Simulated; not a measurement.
NbP₂: an elastic constant from a strain scan

These are results of an electronic-structure code, DFT PBEsol, scalar-relativistic, plane waves, PAW, not measurements. Settings: plane waves to 420 eV, k-mesh 16×16×8 (Γ-centred), Gaussian smearing 0.15 eV. No spin polarisation. Energies are free energies at this smearing, counted from the undisturbed cell; pressure is positive in compression.

Zero of the scan (relaxed at this level; it needn't be the usual structure):

```
Nb P
1.0
     4.40904   -1.62019    0.00910
     4.40904    1.62019    0.00910
    -3.63971    0.00000    6.55182
Nb P
2 4
Direct
  0.84074 0.84074 0.79995
  0.15926 0.15926 0.20005
  0.59721 0.59721 0.89865
  0.40279 0.40279 0.10135
  0.13438 0.13438 0.52592
  0.86562 0.86562 0.47408
```

The cell is strained by ε times the Voigt pattern (1, 0, 0, 0, 0, 0) (xx, yy, zz, yz, xz, xy; engineering shear) with fractional coordinates fixed. The cell holds 6 atoms in V0 = 93.71 Å³. The stress column is τ = (1/V0) dE/dε, got from the stress tensor σ (compression positive) at each point as −det(1 + εP) σ : P(1 + εP)⁻¹, with P the pattern as a tensor.

| ε | ΔE (meV/atom) | τ (GPa) |
| --- | --- | --- |
| -0.0200 | ? | ? |
| -0.0100 | 2.056 | -4.268 |
| 0.0000 | 0.000 | -0.007 |
| 0.0050 | 0.489 | 1.998 |
| 0.0150 | 4.301 | 5.772 |

Question: Which combination of elastic constants does this scan measure, and how large is it?

Answer: For small ε, τ = τ0 + Kε with K = pᵀCp, which for this pattern is C11 in the Cartesian frame shown. The parabola through τ at ε = -0.0100, 0 and 0.0050 has slope K = 409 GPa at zero. The energies per cell, E = NΔE, of the same two points give K = 2[E(ε₊)/ε₊ − E(ε₋)/ε₋]/[(ε₊ − ε₋)V0] = 415 GPa, in agreement. These are clamped-ion values.

Question: Predict the withheld row at ε = -0.0200 from the harmonic law, and compare.

Answer: ΔE = V0(τ0 ε + Kε²/2)/N = 7.995 meV/atom and τ = -8.19 GPa. The calculation gives 8.435 meV/atom and -8.88 GPa: the energy lies 6 % above the harmonic value, as bonds stiffen under compression.

Forces appear on the atoms along this scan, and letting them relax would lower the energy and soften the response. In a metal these slopes depend on the k mesh and the smearing.

Time and hardware: 5 of the runs behind this (PBEsol single point; inputs of 6 atoms) took 32 to 74 s of wall time each (median 55 s), on 1 to 2 threads of Arm Neoverse V2. Launch command of the longest: `dft run input.yaml --threads 1 --pin off --max-ram 2560MiB --backend cpu --events-out ev --progress --plain --runs-dir out`. The hosts were shared, so the times are rough. The program was a development build.
